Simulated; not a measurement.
Quasiparticle gap against Kohn-Sham gap

All results are calculated. One-shot G0W0 at finite bands, cutoff and k mesh (short of the basis limit), each kind of level from its own valence top (v1 top filled band, c1 lowest empty), gaps over mesh points, spin-unpolarised plane waves, a sheet repeats along a and b.

Settings of every row: periodic directions 3; starting functional LDA; spin orbit no; potentials PAW; wave cutoff 420 eV; smearing width 0 eV; screening cutoff 140 eV; frequency model contour deformation.

Limits: gaps lack spin-orbit coupling; cells from prototypes or lists of computed structures, which needn't be the stable phases (all rows); cells and atoms come from relaxations with r2SCAN.

Limits of some rows: screening not settled on the k mesh (BAs, AlGaAs2); filled d shell, gap may lie low (AlGaAs2).

Each row is one crystal; x is the Kohn-Sham gap, y the quasiparticle gap.

| row | formula | space group | k mesh | empty bands | Kohn-Sham gap (eV) | quasiparticle gap (eV) |
| --- | --- | --- | --- | --- | --- | --- |
| 1 | BAs | P6_3/mmc (194) | 6x6x2 | 322 | 0.713 | 1.016 |
| 2 | AlGaAs2 | P-4m2 (115) | 4x4x2 | 343 | 0.863 | 1.641 |
| 3 | BAs | P6_3mc (186) | 6x6x2 | 205 | 1.080 | 1.703 |
| 4 | Li3As | Fm-3m (225) | 4x4x4 | 214 | 1.149 | 1.878 |
| 5 | ScAs | F-43m (216) | 4x4x4 | 212 | 1.472 | ? |
| 6 | YAs | F-43m (216) | 4x4x4 | 252 | 1.483 | 2.280 |
| 7 | AlAs | P6_3mc (186) | 6x6x2 | 344 | 1.652 | 2.382 |

Question: what quasiparticle gap should ScAs (row 5) have?

Worked estimate. Try a straight line of the one gap on the other. The means are 1.1567 and 1.8167; the sums about them are S_xx = 0.6409 and S_xy = 0.8463, so the slope is 1.32, and the standard deviation about the line is 0.162 eV. Row 5 has x = 1.472, so y = 1.8167 + 1.32 × (1.472 − 1.1567) = 2.233 eV.

The calculation gave 2.357 eV. The line lies 0.124 eV too low, within two standard deviations. The line sums up these rows; it is no general law.

Timing: 7 timed runs behind this (inputs of 2 to 4 atoms) needed 27 s to 5.1 min of wall time each (median 2.1 min), on 2 threads of Arm Neoverse V1 or Arm Neoverse V2. Launch command: `dft run input.yaml --threads 2 --pin off --max-ram 3686MiB --backend cpu --events-out ev --progress --plain --runs-dir out`. The hosts were shared with other jobs. The program was a development build.
